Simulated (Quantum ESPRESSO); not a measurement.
Input of a Quantum ESPRESSO 7.5 run:

pw.in

```
&CONTROL
  calculation = 'scf'
  prefix = 'pwscf'
  outdir = './tmp'
  pseudo_dir = './pseudo'
  tprnfor = .true.
  tstress = .true.
  disk_io = 'low'
/
&SYSTEM
  ibrav = 0
  celldm(1) = 8
  nat = 4
  ntyp = 2
  ecutwfc = 45
  ecutrho = 360
  nbnd = 14
  occupations = 'smearing'
  smearing = 'fd'
  degauss = 0.00367493
/
&ELECTRONS
  conv_thr = 8d-10
  electron_maxstep = 120
  mixing_beta = 0.5
/
ATOMIC_SPECIES
P     30.9738 p_lda_v1.5.uspp.F.UPF
Al    26.9815 al_lda_v1.uspp.F.UPF
CELL_PARAMETERS alat
  0.9126155447783   0.0000000000000   0.0000000000000
 -0.4563077724010   0.7903482456733   0.0000000000000
  0.0000000000000   0.0000000000000   1.4979488485480
ATOMIC_POSITIONS crystal
P      0.6666666667    0.3333333333    0.8749310000
P      0.3333333333    0.6666666667    0.3749310000
Al     0.6666666667    0.3333333333    0.5000690000
Al     0.3333333333    0.6666666667    0.0000690000
K_POINTS automatic
8 8 4 0 0 0
```

Contents of bands.in:

```
&CONTROL
  calculation = 'bands'
  prefix = 'pwscf'
  outdir = './tmp'
  pseudo_dir = './pseudo'
  disk_io = 'low'
  verbosity = 'high'
/
&SYSTEM
  ibrav = 0
  celldm(1) = 8
  nat = 4
  ntyp = 2
  ecutwfc = 45
  ecutrho = 360
  nbnd = 14
  occupations = 'smearing'
  smearing = 'fd'
  degauss = 0.00367493
/
&ELECTRONS
  conv_thr = 1d-08
  electron_maxstep = 120
  mixing_beta = 0.5
  diago_full_acc = .true.
  startingwfc = 'random'
/
ATOMIC_SPECIES
P     30.9738 p_lda_v1.5.uspp.F.UPF
Al    26.9815 al_lda_v1.uspp.F.UPF
CELL_PARAMETERS alat
  0.9126155447783   0.0000000000000   0.0000000000000
 -0.4563077724010   0.7903482456733   0.0000000000000
  0.0000000000000   0.0000000000000   1.4979488485480
ATOMIC_POSITIONS crystal
P      0.6666666667    0.3333333333    0.8749310000
P      0.3333333333    0.6666666667    0.3749310000
Al     0.6666666667    0.3333333333    0.5000690000
Al     0.3333333333    0.6666666667    0.0000690000
K_POINTS crystal
60
 0.0000000000  0.0000000000  0.0000000000 1
 0.0625000000  0.0000000000  0.0000000000 1
 0.1250000000  0.0000000000  0.0000000000 1
 0.1875000000  0.0000000000  0.0000000000 1
 0.2500000000  0.0000000000  0.0000000000 1
 0.3125000000  0.0000000000  0.0000000000 1
 0.3750000000  0.0000000000  0.0000000000 1
 0.4375000000  0.0000000000  0.0000000000 1
 0.5000000000  0.0000000000  0.0000000000 1
 0.4583333333  0.0833333333  0.0000000000 1
 0.4166666667  0.1666666667  0.0000000000 1
 0.3750000000  0.2500000000  0.0000000000 1
 0.3333333333  0.3333333333  0.0000000000 1
 0.2962962963  0.2962962963  0.0000000000 1
 0.2592592593  0.2592592593  0.0000000000 1
 0.2222222222  0.2222222222  0.0000000000 1
 0.1851851852  0.1851851852  0.0000000000 1
 0.1481481481  0.1481481481  0.0000000000 1
 0.1111111111  0.1111111111  0.0000000000 1
 0.0740740741  0.0740740741  0.0000000000 1
 0.0370370370  0.0370370370  0.0000000000 1
 0.0000000000  0.0000000000  0.0000000000 1
 0.0000000000  0.0000000000  0.1250000000 1
 0.0000000000  0.0000000000  0.2500000000 1
 0.0000000000  0.0000000000  0.3750000000 1
 0.0000000000  0.0000000000  0.5000000000 1
 0.0625000000  0.0000000000  0.5000000000 1
 0.1250000000  0.0000000000  0.5000000000 1
 0.1875000000  0.0000000000  0.5000000000 1
 0.2500000000  0.0000000000  0.5000000000 1
 0.3125000000  0.0000000000  0.5000000000 1
 0.3750000000  0.0000000000  0.5000000000 1
 0.4375000000  0.0000000000  0.5000000000 1
 0.5000000000  0.0000000000  0.5000000000 1
 0.4666666667  0.0666666667  0.5000000000 1
 0.4333333333  0.1333333333  0.5000000000 1
 0.4000000000  0.2000000000  0.5000000000 1
 0.3666666667  0.2666666667  0.5000000000 1
 0.3333333333  0.3333333333  0.5000000000 1
 0.3000000000  0.3000000000  0.5000000000 1
 0.2666666667  0.2666666667  0.5000000000 1
 0.2333333333  0.2333333333  0.5000000000 1
 0.2000000000  0.2000000000  0.5000000000 1
 0.1666666667  0.1666666667  0.5000000000 1
 0.1333333333  0.1333333333  0.5000000000 1
 0.1000000000  0.1000000000  0.5000000000 1
 0.0666666667  0.0666666667  0.5000000000 1
 0.0333333333  0.0333333333  0.5000000000 1
 0.0000000000  0.0000000000  0.5000000000 1
 0.5000000000  0.0000000000  0.5000000000 1
 0.5000000000  0.0000000000  0.3750000000 1
 0.5000000000  0.0000000000  0.2500000000 1
 0.5000000000  0.0000000000  0.1250000000 1
 0.5000000000  0.0000000000  0.0000000000 1
 0.3333333333  0.3333333333  0.0000000000 1
 0.3333333333  0.3333333333  0.1000000000 1
 0.3333333333  0.3333333333  0.2000000000 1
 0.3333333333  0.3333333333  0.3000000000 1
 0.3333333333  0.3333333333  0.4000000000 1
 0.3333333333  0.3333333333  0.5000000000 1
```

Potentials or basis: GBRV 1.5 LDA.

Launch:

```sh
$ OMP_NUM_THREADS=1 mpirun -n 2 pw.x -nk 2 -in pw.in > pw.out
$ OMP_NUM_THREADS=1 mpirun -n 2 pw.x -nk 2 -in bands.in > bands.out
```

Problem. What does it give for the band gap on the k mesh?

Solution. 1.79 eV, indirect (least direct gap 2.24 eV).

Problem. Estimate the band gap along the path.

Solution. 1.79 eV, indirect (least direct gap 2.24 eV).

Problem. Predict the pressure.

Solution. -1.9 GPa.

Levels at the corners of the path, in eV from the valence-band top:
| point | band 4 | band 5 | band 6 | band 7 | band 8 | band 9 | band 10 | band 11 | band 12 | band 13 |
| --- | --- | --- | --- | --- | --- | --- | --- | --- | --- | --- |
| Γ | -0.94 | -0.94 | -0.12 | 0.00 | 0.00 | 2.24 | 3.03 | 4.12 | 4.12 | 4.60 |
| M | -4.56 | -3.57 | -2.22 | -2.08 | -0.87 | 1.79 | 3.26 | 3.85 | 4.64 | 6.19 |
| K | -4.69 | -4.17 | -2.64 | -2.64 | -2.47 | 2.09 | 5.97 | 5.97 | 6.06 | 6.42 |
| Γ | -0.94 | -0.94 | -0.12 | 0.00 | 0.00 | 2.24 | 3.03 | 4.12 | 4.12 | 4.60 |
| A | -3.33 | -0.52 | -0.52 | -0.52 | -0.52 | 3.05 | 3.05 | 4.65 | 4.65 | 4.65 |
| L | -5.54 | -1.68 | -1.68 | -1.66 | -1.66 | 2.15 | 2.15 | 3.16 | 3.16 | 6.90 |
| H | -5.32 | -3.51 | -3.51 | -1.26 | -1.26 | 2.97 | 2.97 | 4.59 | 4.59 | 6.90 |
| A | -3.33 | -0.52 | -0.52 | -0.52 | -0.52 | 3.05 | 3.05 | 4.65 | 4.65 | 4.65 |
| L | -5.54 | -1.68 | -1.68 | -1.66 | -1.66 | 2.15 | 2.15 | 3.16 | 3.16 | 6.90 |
| M | -4.56 | -3.57 | -2.22 | -2.08 | -0.87 | 1.79 | 3.26 | 3.85 | 4.64 | 6.19 |
| K | -4.69 | -4.17 | -2.64 | -2.64 | -2.47 | 2.09 | 5.97 | 5.97 | 6.06 | 6.42 |
| H | -5.32 | -3.51 | -3.51 | -1.26 | -1.26 | 2.97 | 2.97 | 4.59 | 4.59 | 6.90 |

Caveat: some levels on the path didn't converge. A hybrid or GW would open this gap; LDA tends to underestimate it.

The LDA band structure behind this (4 atoms in its input) took 59 s of wall time on 2 MPI ranks of Arm Neoverse V1. The host was shared, so the time is rough.
